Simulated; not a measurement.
# SiO2: stress in a strained cell, part 2 of 2

SiO2 is deformed so: equal xy, yz and zx engineering shear strains of -2 %. What stress and forces result, by LAPW, PAW and all-electron datasets made for the crystal?

DFT PBEsol; a database cell (COD). «Crystal datasets» are all-electron PAW datasets made for this crystal. The steps go on from the part before.

**5. Datasets made for this crystal**

input.yaml

```yaml
crystal:
  lattice:
    - [4.1801, -0.041801, -0.041801]
    - [-0.041801, 4.1801, -0.041801]
    - [-0.026678, -0.026678, 2.6678]
  atoms:
    - { symbol: Si, position: [0.0, 0.0, 0.0] }
    - { symbol: Si, position: [0.5, 0.5, 0.5] }
    - { symbol: O, position: [0.3067, 0.3067, 0.0] }
    - { symbol: O, position: [0.1933, 0.8067, 0.5] }
    - { symbol: O, position: [0.6933, 0.6933, 0.0] }
    - { symbol: O, position: [0.8067, 0.1933, 0.5] }
kpoints:
  mp_grid: { grid: [6, 6, 9] }
scf:
  occupations: { method: fermi_dirac, width: 0.03 }
hamiltonian:
  xc: pbesol
  pseudopotentials: { kind: all_electron, datasets: crystal }
output:
  forces: true
  stress: true
  eigenvalues: true
  efg: { contact_densities: true }
```

The run is started by

```sh
$ dft run input.yaml --threads 2 --pin off --max-ram 8192MiB --backend cpu --events-out ev --progress --plain --runs-dir out
```

Standard output:

```text
hamiltonian.pseudopotentials.datasets: crystal makes datasets for this crystal and solves the spheres of its atoms anew in each pass: cutoff 560.0 eV, the density's 2800.0 eV; for an error of 0.50 meV an atom under PBE, 3.0 meV for the cell; an energy difference from a run of another recipe may be off by several times the error for the cell, under r2SCAN by more, where some 0.1 meV an atom stays at smaller errors; O in spheres of 0.905 Å, 6 of its electrons in bands; Si in spheres of 0.810 Å, 4 of its electrons in bands, 8 on its site; only band paths and densities of states list, in semicore columns, the levels of the semicore shells that are solved separately: 2s of Si, 2p of Si
Engine: dft
Pseudopotentials: kind: all_electron
Pseudopotential: Si, paw, valence charge 12, recommended cutoff 560 eV (normal), Koelling and Harmon's equation, gaussian nucleus
Pseudopotential: O, paw, valence charge 6, recommended cutoff 560 eV (normal), Koelling and Harmon's equation, gaussian nucleus
Functional definition: PBEsol
  exchange = pbesol_x
  correlation = pbesol_c
Crystal: 6 atoms, lattice volume = 46.601 Å³
Basis set: ecut = 560 eV, 1395 PW (Γ), exchange–correlation on 80×80×48 points (8 copies of the dense FFT grid, shifted against one another)
Bands: 22, of which v1, the nominal top of the filled ones, is band 16 counted from 1 (15 counted from 0)
Symmetry: 4 space group operations
Space group: C2/m (ITA 12), of the structure as read, at distance tolerance 3.6e-5 Å
k-points: 97 of 324
Non-local potential: Si, projectors of the file, l = 0: 1, l = 1: 1
Non-local potential: O, projectors of the file, l = 0: 1, l = 1: 2
PAW form: soft (Blöchl's): semilocal exchange-correlation on the pseudo side does not see the compensation charge
PAW one-centre angular grid: Si, 110 points (default); XC on its mesh's 1825 points in the sphere
PAW one-centre angular grid: O, 110 points (default); XC on its mesh's 1911 points in the sphere
Initial density: superposition of atomic densities (neutral atoms: chi_scale 0, normalization atom)
Initial wavefunctions: pseudopotential atomic-orbital guess
Functional: x = pbesol(κ = 0.804, μ = 0.12345679012345678), c = pbesol(β = 0.046)
iter 1 solved again at ethr=4.35e-2 eV; its pass at ethr=1.00e-1 eV (dr2=1.39e1 eV) is discarded
SCF iter   1: F=—  HF=-23933.389360 eV  |F-HF|=—  |Δ(HF+E_count)|=         —  Δρ=1.88e-1  dr2=1.31e1  ethr=4.35e-2  ⟨swp⟩=2.5  Hψ=12299  notcnv=0
preconditioner: auto → none  [insulator: Δε(μ)=7.076 eV  Ē_g=19.856 eV  σ=0.030 eV  W_gap=1.00  n_scr=10 (ndim 8)  ℏωp=30.8 eV  f_vac=0.000  D(μ)=0.00/eV (n_scr^D=0)  ε∞_Penn≈3.4]
iter 2 solved again at ethr=3.04e-3 eV; its pass at ethr=4.11e-2 eV (dr2=9.74e-1 eV) is discarded
SCF iter   2: F=—  HF=-23929.759836 eV  |F-HF|=—  |Δ(HF+E_count)|=    3.63e0  Δρ=7.53e-2  dr2=1.02e0  ethr=3.04e-3  ⟨swp⟩=3.6  Hψ=10808  notcnv=0  defer=58
SCF iter   3: F=—  HF=-23929.491894 eV  |F-HF|=—  |Δ(HF+E_count)|=   2.68e-1  Δρ=2.23e-2  dr2=9.36e-2  ethr=3.04e-3  ⟨swp⟩=3.3  Hψ=5786  notcnv=0  defer=9
SCF iter   4: F=—  HF=-23929.512440 eV  |F-HF|=—  |Δ(HF+E_count)|=   2.05e-2  Δρ=4.92e-3  dr2=7.44e-3  ethr=2.93e-4  ⟨swp⟩=2.9  Hψ=4386  notcnv=0  defer=54
SCF iter   5: F=—  HF=-23929.513147 eV  |F-HF|=—  |Δ(HF+E_count)|=   7.07e-4  Δρ=1.12e-3  dr2=4.09e-4  ethr=2.33e-5  ⟨swp⟩=3.8  Hψ=5974  notcnv=0  defer=47
SCF iter   6: F=—  HF=-23929.513087 eV  |F-HF|=—  |Δ(HF+E_count)|=   6.00e-5  Δρ=1.83e-4  dr2=4.83e-6  ethr=1.28e-6  ⟨swp⟩=3.4  Hψ=5740  notcnv=0  defer=32
SCF iter   7: F=—  HF=-23929.513091 eV  |F-HF|=—  |Δ(HF+E_count)|=   3.68e-6  Δρ=9.04e-5  dr2=5.32e-6  ethr=1.51e-8  ⟨swp⟩=3.2  Hψ=5037  notcnv=0  defer=15
SCF iter   8: F=-23929.513089 eV  HF=-23929.513089 eV  |F-HF|=5.01e-8  |Δ(HF+E_count)|=   1.58e-6  Δρ=1.51e-5  dr2=6.47e-8  ethr=1.51e-8  ⟨swp⟩=3.2  Hψ=4563  notcnv=0  defer=8
SCF 1 converged in 8 iterations: F = -23929.513090 eV  dr2 = 6.47e-8
  Residual-converged pass: ⟨swp⟩=4.0  Hψ=5974  notcnv=0  max |occ|·‖R‖ = 6.7e-6 eV (tolerance 6.7e-6 eV)  dr2=6.20e-8  dr2_onsite=3.86e-8  max |Δocc| = 0.0e0
SCF converged after 8 iterations
Free energy (F): -23929.513090 eV
Harris-Foulkes:  -23929.513090 eV  (|F-HF|=5.01e-8)
Internal energy: -23929.513090 eV  (E = F + TS)
E sigma→0 (E₀):  -23929.513090 eV
Past the cutoff: the bands carry plane waves up to 1.75 times it, of which those up to 1.5 times it add -0.000092 eV an atom, each by itself; the spheres take 0.000068 eV an atom off the energy for waves past 1.75 times it
By the cutoff:   a pressure is off by up to 0.006 GPa (1.2 times the spheres' own share and the shells' term, over an atom's volume, and 0.004 GPa: a bound that held against runs at twice the plane waves)
Past the cutoffs: a stress includes 0.0022 GPa for waves and charges beyond them, in addition to the slope of what the spheres take
In the spheres:  the bands' charges fall short by 8.3e-8 e at most (sound up to 1e-3), those of shells solved beside the bands by 1.6e-7 e (sound up to 5e-4)
Fermi energy:    14.387960 eV
--- Per-component energies (eV) ---
  The terms above E_closure are by the made datasets' own strengths, without shells solved beside the bands.
--- Forces (eV/Å), atoms counted from 1 ---
  atom   1  Si     0.00000000     0.00000000     0.00000000
  atom   2  Si    -0.00000000     0.00000000     0.00000000
  atom   3  O     -0.19545513    -0.19545513    -0.14947872
  atom   4  O      0.09012397    -0.09012397     0.00000000
  atom   5  O      0.19545513     0.19545513     0.14947872
  atom   6  O     -0.09012397     0.09012397    -0.00000000
  max |Σ_I F_I| component: 5.55e-17 eV/Å
--- Stress (GPa, compression-positive) ---
        4.155572       6.451440       5.214250
        6.451440       4.155572       5.214250
        5.214250       5.214250       4.683214
  P = ⅓ Tr σ = 4.3315 GPa (43.315 kbar)
  It holds what live shells' own plane waves past their cutoff add
--- PAW observables at the nuclei: V_zz in 10²¹ V/m², potentials from the cell's mean, atoms counted from 1 ---
  atom   1  Si V_zz =    +1.434674   η = 0.5558   by run symmetry: allowed
            electrostatic potential = -1360.020897 V   contact ρ = 12759.200000 e/Å³
  atom   2  Si V_zz =    -2.735481   η = 0.8016   by run symmetry: allowed
            electrostatic potential = -1359.916021 V   contact ρ = 12759.245270 e/Å³
  atom   3  O  V_zz =   -10.440246   η = 0.1036   by run symmetry: allowed
            electrostatic potential = -624.957471 V   contact ρ = 2140.860558 e/Å³
  atom   4  O  V_zz =   -10.665153   η = 0.1808   by run symmetry: allowed
            electrostatic potential = -625.096920 V   contact ρ = 2140.964999 e/Å³
  atom   5  O  V_zz =   -10.440246   η = 0.1036   by run symmetry: allowed
            electrostatic potential = -624.957471 V   contact ρ = 2140.860558 e/Å³
  atom   6  O  V_zz =   -10.665153   η = 0.1808   by run symmetry: allowed
            electrostatic potential = -625.096920 V   contact ρ = 2140.964999 e/Å³
--- Band table (eV; the first three rows and the last of 97) ---
  k-point 0: bands = ["-10.9508", "-7.3886", "-7.1029", "-7.0437", "0.7282", "5.0851", "5.1889", "5.2735", "6.1822", "6.4563", "8.2809", "8.6167", "9.0626", "10.6888", "10.7891", "11.6115", "17.1639", "18.1529", "19.8910", "20.0132"]
  k-point 1: bands = ["-10.7851", "-7.3046", "-7.0212", "-7.0175", "0.7880", "5.2283", "5.3063", "5.4563", "5.7268", "6.2243", "7.7225", "8.0514", "8.4801", "10.5589", "10.6742", "11.4615", "17.7740", "19.0445", "20.5975", "20.7258"]
  k-point 2: bands = ["-10.3047", "-7.0865", "-7.0176", "-6.7894", "0.9213", "4.8590", "5.3811", "5.6401", "5.7190", "5.9910", "6.5131", "6.8211", "7.4263", "10.1497", "10.3091", "10.9868", "18.8746", "20.9348", "21.4696", "22.3056"]
  k-point 96: bands = ["-8.1138", "-7.7443", "-6.8030", "-6.5662", "0.8477", "0.9011", "3.3808", "3.5133", "6.9754", "7.0049", "7.0764", "7.1675", "9.7469", "9.8689", "9.8850", "10.2176", "18.7175", "18.9398", "22.2659", "22.5991"]
```

It took 21 s on 2 threads of Arm Neoverse V2, shared host; peak memory 1.1 GiB.

Result: pressure 4.33 GPa; gap on the k mesh 5.55 eV; largest force 0.314 eV/Å; Vzz Si1 1.43 (η = 0.56), Si2 -2.74 (η = 0.80), O3 -10.44 (η = 0.10), O4 -10.67 (η = 0.18) (10²¹ V/m²).

**6. Side by side**

Stress (GPa, compression positive):

| method | xx | yy | zz | yz | xz | xy |
| --- | --- | --- | --- | --- | --- | --- |
| LAPW | 4.15 | 4.15 | 4.68 | 5.21 | 5.21 | 6.45 |
| PAW | 4.18 | 4.18 | 4.71 | 5.22 | 5.22 | 6.46 |
| crystal datasets | 4.16 | 4.16 | 4.68 | 5.21 | 5.21 | 6.45 |

Forces (eV/Å):

| atom | LAPW x | LAPW y | LAPW z | PAW x | PAW y | PAW z | crystal datasets x | crystal datasets y | crystal datasets z |
| --- | --- | --- | --- | --- | --- | --- | --- | --- | --- |
| Si1 | 0.000 | 0.000 | 0.000 | 0.000 | 0.000 | 0.000 | 0.000 | 0.000 | 0.000 |
| Si2 | 0.000 | 0.000 | 0.000 | 0.000 | 0.000 | 0.000 | 0.000 | 0.000 | 0.000 |
| O3 | -0.195 | -0.195 | -0.149 | -0.200 | -0.200 | -0.152 | -0.195 | -0.195 | -0.149 |
| O4 | 0.090 | -0.090 | 0.000 | 0.094 | -0.094 | 0.000 | 0.090 | -0.090 | 0.000 |
| O5 | 0.195 | 0.195 | 0.149 | 0.200 | 0.200 | 0.152 | 0.195 | 0.195 | 0.149 |
| O6 | -0.090 | 0.090 | 0.000 | -0.094 | 0.094 | 0.000 | -0.090 | 0.090 | 0.000 |

| method | pressure (GPa) | gap on the k mesh (eV) | largest force (eV/Å) | Vzz Si1 (10²¹ V/m²) | Vzz Si2 (10²¹ V/m²) | Vzz O3 (10²¹ V/m²) | SCF cycles, all passes |
| --- | --- | --- | --- | --- | --- | --- | --- |
| LAPW | 4.33 | 5.55 | 0.314 | – | – | – | 8 |
| PAW | 4.36 | 5.54 | 0.321 | 1.46 | -2.81 | -10.70 | 6 |
| crystal datasets | 4.33 | 5.55 | 0.314 | 1.43 | -2.74 | -10.44 | 8 |

**7. Outcome**

What follows sums up all 2 parts.

| quantity | value |
| --- | --- |
| pressure | LAPW 4.33, PAW 4.36, crystal datasets 4.33 GPa |
| largest shear or deviatoric stress (LAPW) | 6.45 GPa |

**Reading.** The largest part of the stress beyond the pressure is 6.45 GPa in size, in the xy component; the atoms are carried along and not relaxed. No run of the undeformed cell stands beside it, so the pressure holds what the given cell had before the change. PAW: stress within 0.03 GPa of LAPW, forces within 5 meV/Å. Crystal datasets: stress within 0.01 GPa of LAPW, forces within 1 meV/Å.
